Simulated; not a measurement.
Set up this calculation, as the native input.

* Task: single point
* Functional: PBEsol
* Potentials or basis: built-in PAW
* Cutoff: 420 eV (not typed: the program's choice for these potentials)
* k mesh: 7 × 7 × 5
* Occupations: fermi-dirac, width 0.05 eV
* Spin: no spin polarisation

Crystal: BiPt.

```xyz
4
Lattice="4.3150 0.0000 0.0000 -2.1575 3.7369 0.0000 0.0000 0.0000 5.4900" Properties=species:S:1:pos:R:3 pbc="T T T"
Bi    2.1575    1.2456    4.1175
Bi    0.0000    2.4913    1.3725
Pt    0.0000    0.0000    2.7450
Pt    0.0000    0.0000    0.0000
```

One way to write it, as run:

input.yaml

```yaml
crystal:
  lattice:
    - [4.315, 0.0, 0.0]
    - [-2.1575, 3.7368996173, 0.0]
    - [0.0, 0.0, 5.49]
  atoms:
    - { symbol: Bi, position: [0.6666666667, 0.3333333333, 0.75] }
    - { symbol: Bi, position: [0.3333333333, 0.6666666667, 0.25] }
    - { symbol: Pt, position: [0.0, 0.0, 0.5] }
    - { symbol: Pt, position: [0.0, 0.0, 0.0] }
hamiltonian:
  xc: pbesol
  pseudopotentials: { kind: paw }
kpoints:
  mp_grid: { grid: [7, 7, 5] }
scf:
  occupations: { method: fermi_dirac, width: 0.05 }
output:
  forces: true
  stress: true
  eigenvalues: true
```

Potentials or basis: built-in PAW.

Command:

```bash
$ dft run input.yaml --threads 2 --pin off --max-ram 5632MiB --backend cpu --events-out ev --progress --plain --runs-dir out
```

It gave:

| Property | Result |
| --- | --- |
| Pressure | 2.6 GPa |
| Band gap on the k mesh | none (metal or under the smearing width) |

Caveat: spin-orbit coupling is left out, which moves the levels of the heavy elements; the PAW data sets come from PBE, with cores solved anew for the run's functional, which leaves a small shift of forces and pressure.

It took 1.7 s on 2 threads of AMD EPYC 7R13 Processor (Zen 3), with other jobs on the host, peak memory 0.45 GiB.
